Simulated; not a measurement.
## CsBi2 under changes of volume

One of the cells (38.728 Å³/atom); the others are scaled copies at fixed shape and fractional positions:

```xyz
6
Lattice="0.0000 4.8796 4.8796 4.8796 0.0000 4.8796 4.8796 4.8796 0.0000" Properties=species:S:1:pos:R:3 pbc="T T T"
Bi    3.6597    6.0995    3.6597
Bi    3.6597    3.6597    6.0995
Bi    6.0995    6.0995    6.0995
Bi    6.0995    3.6597    3.6597
Cs    2.4398    2.4398    2.4398
Cs    0.0000    0.0000    0.0000
```

The cell comes from a database or a generator and needn't be the stable form of this composition.

| Item | Value |
| --- | --- |
| Program | unnamed code |
| Functional | PBE |
| Potentials or basis | built-in PAW |
| Cutoff | 420 eV (not typed: the program's choice for these potentials) |
| k mesh | 5 × 5 × 5 |
| Occupations | fermi-dirac, width 0.05 eV |
| Spin | no spin polarisation |

```csv
volume (Å³/atom),energy over the lowest point (meV/atom),pressure (GPa)
36.405,31.11,3.0
37.179,18.41,2.3
37.954,?,?
38.728,3.41,0.9
39.503,0.41,0.4
40.277,0.00,-0.2
41.052,1.94,-0.6
```

What does the run at 37.954 Å³/atom give?

Energy over the lowest point 9.30 meV/atom; pressure 1.6 GPa.

Worked out: A Birch-Murnaghan fit of order 3 (a polynomial in V^(-2/3)) to the other rows has its minimum at 40.01 Å³/atom with B0 = V·E''(V) = 26 GPa and B' = 4.5. It gives 9.29 meV/atom at 37.954 Å³/atom, against the run's 9.30, and -dE/dV = 1.5 GPa, against 1.6.

Energies are extrapolated to zero smearing.

Timing: 7 timed runs behind this (PBE single point; inputs of 6 atoms) needed 2.9 to 4 s of wall time each (median 3.1 s), on 2 threads of Arm Neoverse V2. Launch command: `dft run input.yaml --threads 2 --pin off --max-ram 5120MiB --backend cpu --events-out ev --progress --plain --runs-dir out`. The hosts were shared with other jobs. The program was a development build.
